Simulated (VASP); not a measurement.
# CsBr (Fm-3m) in VASP: notebook, part 2 of 2

VASP 6.6.1. Earlier steps stand in the parts before.

### Step 4. Electric field gradients, PBEsol (volume scaled by 0.9405, PAW files)

Input file INCAR:

```
PREC = Accurate ; ENCUT = 520
EDIFF = 1E-8 ; ISMEAR = -1
SIGMA = 0.02 ; LREAL = F
LASPH = T ; NELM = 100
ALGO = Normal ; ISIF = 2
LWAVE = F ; LCHARG = F
GGA = PS ; LEFG = T
NBANDS = 15
```

Input file KPOINTS:

```
Automatic mesh
0
Gamma
  6 6 6
```

Input file POSCAR:

```
CsBr
1.0
    0.0000000000      3.5869348435      3.5869348435
    3.5869348435      0.0000000000      3.5869348435
    3.5869348435      3.5869348435      0.0000000000
Cs Br
1 1
Direct
    0.0000000000      0.0000000000      0.0000000000
    0.5000000000      0.5000000000      0.5000000000
```

Potentials or basis: VASP PAW PBE potentials, release 64 (Cs_sv, Br).

Started as:

```
cat potpaw_PBE.64/Cs_sv/POTCAR potpaw_PBE.64/Br/POTCAR > POTCAR
mpirun -np 1 vasp_std > vasp.out
```

OUTCAR:

```text
PREC = Accurate
   ENCUT = 520
   EDIFF = 1E-8
   ISMEAR = -1
   LREAL = F
   LASPH = T
   NELM = 100
   ISIF = 2
   GGA = PS

 ion  position               nearest neighbor table
   1  0.000  0.000  0.000-
   2  0.500  0.500  0.500-

  LATTYP: Found a face centered cubic cell.
 ALAT       =     7.1738696870

  Lattice vectors:

 A1 = (   0.0000000000,   3.5869348435,   3.5869348435)
 A2 = (   3.5869348435,   0.0000000000,   3.5869348435)
 A3 = (   3.5869348435,   3.5869348435,   0.0000000000)

Analysis of symmetry for initial positions (statically):
=====================================================================
 Subroutine PRICEL returns:
 Original cell was already a primitive cell.

 Routine SETGRP: Setting up the symmetry group for a
 face centered cubic supercell.

 Subroutine GETGRP returns: Found 48 space group operations
 (whereof 48 operations were pure point group operations)
 out of a pool of 48 trial point group operations.

The static configuration has the point symmetry O_h .

Analysis of symmetry for dynamics (positions and initial velocities):
=====================================================================
 Subroutine PRICEL returns:
 Original cell was already a primitive cell.

 Routine SETGRP: Setting up the symmetry group for a
 face centered cubic supercell.

 Subroutine GETGRP returns: Found 48 space group operations
 (whereof 48 operations were pure point group operations)
 out of a pool of 48 trial point group operations.

The dynamic configuration has the point symmetry O_h .

 Subroutine INISYM returns: Found 48 space group operations
 (whereof 48 operations are pure point group operations),
 and found     1 'primitive' translations

----------------------------------------------------------------------------------------

                                     Primitive cell

  volume of cell :      92.2997

  direct lattice vectors                    reciprocal lattice vectors
     0.000000000  3.586934843  3.586934843    -0.139394782  0.139394782  0.139394782
     3.586934843  0.000000000  3.586934843     0.139394782 -0.139394782  0.139394782
     3.586934843  3.586934843  0.000000000     0.139394782  0.139394782 -0.139394782

  length of vectors
     5.072691903  5.072691903  5.072691903     0.241438844  0.241438844  0.241438844

  position of ions in fractional coordinates (direct lattice)
     0.000000000  0.000000000  0.000000000
     0.500000000  0.500000000  0.500000000

  ion indices of the primitive-cell ions
   primitive index   ion index
                 1           1
                 2           2

----------------------------------------------------------------------------------------

 KPOINTS: Automatic mesh

Automatic generation of k-mesh.
 Grid dimensions read from file:
 generate k-points for:    6    6    6

 Generating k-lattice:

[... 69 lines left out ...]
   IALGO  =     38    algorithm
   IMIX   =      4    mixing-type and parameters
     AMIX     =   0.40;   BMIX     =  1.00
     AMIX_MAG =   1.60;   BMIX_MAG =  1.00
  volume/ion in A,a.u.               =      46.15       311.43
  Fermi-wavevector in a.u.,A,eV,Ry     =   0.912812  1.724965 11.336724  0.833226
  Thomas-Fermi vector in A             =   2.037251
   LORBIT       =      0    0 simple, 1 ext, 2 COOP (PROOUT), +10 PAW based schemes
   GGA     = PS    functional components
   LHFCALC =     F    Hartree Fock is set to
   AEXX    =    0.0000 exact exchange contribution
   IVDW    =     0    specifies the selected vdW correction
   LEPSILON=     F    determine dielectric tensor
   LRPA    =     F    only Hartree local field effects (RPA)
 non-spin polarized calculation
  energy-cutoff  :      520.00
  volume of cell :       92.30
 maximum number of plane-waves:      2511
 NGX is ok and might be reduce to    40
   NGX = 19   NGY = 19   NGZ = 19

 number of electron      16.0000003 magnetization

 Free energy of the ion-electron system (eV)
  ---------------------------------------------------
  ext. energy  EPLUGINS =         0.00000000
  ---------------------------------------------------
  free energy    TOTEN  =        -6.35771203 eV

  energy without entropy =       -6.35771203  energy(sigma->0) =       -6.35771203

 E-fermi :  -1.0384     XC(G=0):  -7.4118

 val. band max:       -1.4699576784   @ k =   0.0000   0.0000   0.0000
 cond. band min:       2.8727481230   @ k =   0.0000   0.0000   0.0000
 fundamental gap:      4.3427058014
 Fermi energy:        -1.0383940240

 k-point     1 :       0.0000    0.0000    0.0000
  band No.  band energies     occupation
      1     -20.7152      2.00000
      2     -13.5511      2.00000
      3      -7.4604      2.00000
      4      -7.4604      2.00000
      5      -7.4604      2.00000
      6      -1.4700      2.00000
      7      -1.4700      2.00000
      8      -1.4700      2.00000
      9       2.8727      0.00000
     10       4.9474      0.00000
     11       4.9474      0.00000
     12       4.9474      0.00000
     13       5.7531      0.00000
     14       5.7531      0.00000
[... 257 lines left out ...]
      2     -13.5624      2.00000
      3      -7.7754      2.00000
      4      -7.6644      2.00000
      5      -7.5051      2.00000
      6      -1.8319      2.00000
      7      -1.5591      2.00000
      8      -1.5250      2.00000
      9       4.1409      0.00000
     10       5.8015      0.00000
     11       5.8700      0.00000
     12       6.9851      0.00000
     13       7.6350      0.00000
     14       8.1886      0.00000
     15       9.1082      0.00000

------------------------ aborting loop because EDIFF is reached ----------------------------------------

  FORCE on cell =-STRESS in cart. coord.  units (eV):
  Direction    XX          YY          ZZ          XY          YZ          ZX
  --------------------------------------------------------------------------------------
  -------------------------------------------------------------------------------------
  Total        0.0865927      0.0865927      0.0865927      0.0000000      0.0000000      0.0000000
  in kB        1.5031123      1.5031123      1.5031123      0.0000000      0.0000000      0.0000000
  external PRESSURE =       1.5031123 kB  Pullay stress =       0.0000000 kB

 VOLUME and BASIS-vectors are now :
 -----------------------------------------------------------------------------
  energy-cutoff  :      520.00
  volume of cell :       92.30
      direct lattice vectors                 reciprocal lattice vectors
     0.000000000  3.586934843  3.586934843    -0.139394782  0.139394782  0.139394782
     3.586934843  0.000000000  3.586934843     0.139394782 -0.139394782  0.139394782
     3.586934843  3.586934843  0.000000000     0.139394782  0.139394782 -0.139394782

 POSITION                                       TOTAL-FORCE (eV/Angst)
 -----------------------------------------------------------------------------------
      0.00000      0.00000      0.00000         0.000000      0.000000      0.000000
      3.58693      3.58693      3.58693        -0.000000     -0.000000     -0.000000
 -----------------------------------------------------------------------------------
    total drift:                                0.000000     -0.000000      0.000000

  FREE ENERGIE OF THE ION-ELECTRON SYSTEM (eV)
  ---------------------------------------------------
  free  energy   TOTEN  =        -6.3577120314 eV

  energy  without entropy=       -6.3577120314  energy(sigma->0) =       -6.35771203

 Electric field gradients (V/A^2)
---------------------------------------------------------------------
 ion       V_xx      V_yy      V_zz      V_xy      V_xz      V_yz
---------------------------------------------------------------------
   1      -0.000    -0.000     0.000     0.000     0.000     0.000
   2       0.000     0.000     0.000     0.000     0.000     0.000
---------------------------------------------------------------------

 Electric field gradients after diagonalization (V/A^2)
 (convention: |V_zz| > |V_xx| > |V_yy|)
----------------------------------------------------------------------
 ion       V_xx      V_yy      V_zz     asymmetry (V_yy - V_xx)/ V_zz
----------------------------------------------------------------------
   1      -0.000    -0.000     0.001       0.000
   2      -0.000    -0.000     0.000       0.000
----------------------------------------------------------------------

           NMR quadrupolar parameters

 Cq : quadrupolar parameter    Cq=e*Q*V_zz/h
 eta: asymmetry parameters     (V_yy - V_xx)/ V_zz
 Q  : nuclear electric quadrupole moment in mb (millibarn)
----------------------------------------------------------------------
 ion       Cq(MHz)       eta       Q (mb)
----------------------------------------------------------------------
   1       0.000       0.000       1.000
   2       0.000       0.000       1.000
----------------------------------------------------------------------
```

Run time: 21 s. Hardware: 1 thread of AMD EPYC 9R14 (Zen 4), shared host; peak memory 0.21 GiB.

Results:

- Free energy: -6.3577 eV
- Pressure: 0.2 GPa
- Band gap on the k mesh: 4.34 eV, direct

Electric field gradients, principal values (V/Å²):
```csv
atom,Vxx,Vyy,Vzz
1 Cs,0.000,0.000,0.001
2 Br,0.000,0.000,0.000
```

Caveat: the PAW data sets were made with another functional, which shifts forces and pressure a little; spin-orbit coupling is left out, which moves the levels of the heavy elements.

### Step 5. Overview

| task | cell | k mesh for the DOS | occupations for the DOS | gap on the mesh (eV) | pressure (GPa) |
| --- | --- | --- | --- | --- | --- |
| density of states | as given | 9 × 9 × 9 | tetrahedron | - | - |
| electric field gradients | volume scaled by 1.06, PAW files | - | - | 4.08 | -1.0 |
| electric field gradients | volume scaled by 0.9405, PAW files | - | - | 4.34 | 0.2 |

Alike in all rows: level PBEsol; potentials or basis VASP PAW PBE potentials, release 64 (Cs_sv, Br); no spin polarisation; k mesh 6 × 6 × 6; cutoff (eV) 520; smearing fermi-dirac 0.02 eV.

Caveats: the PAW data sets were made with another functional, which shifts forces and pressure a little; spin-orbit coupling is left out, which moves the levels of the heavy elements (some runs).

Total energies depend on the potentials used, so only differences within one code and one set of settings carry meaning.
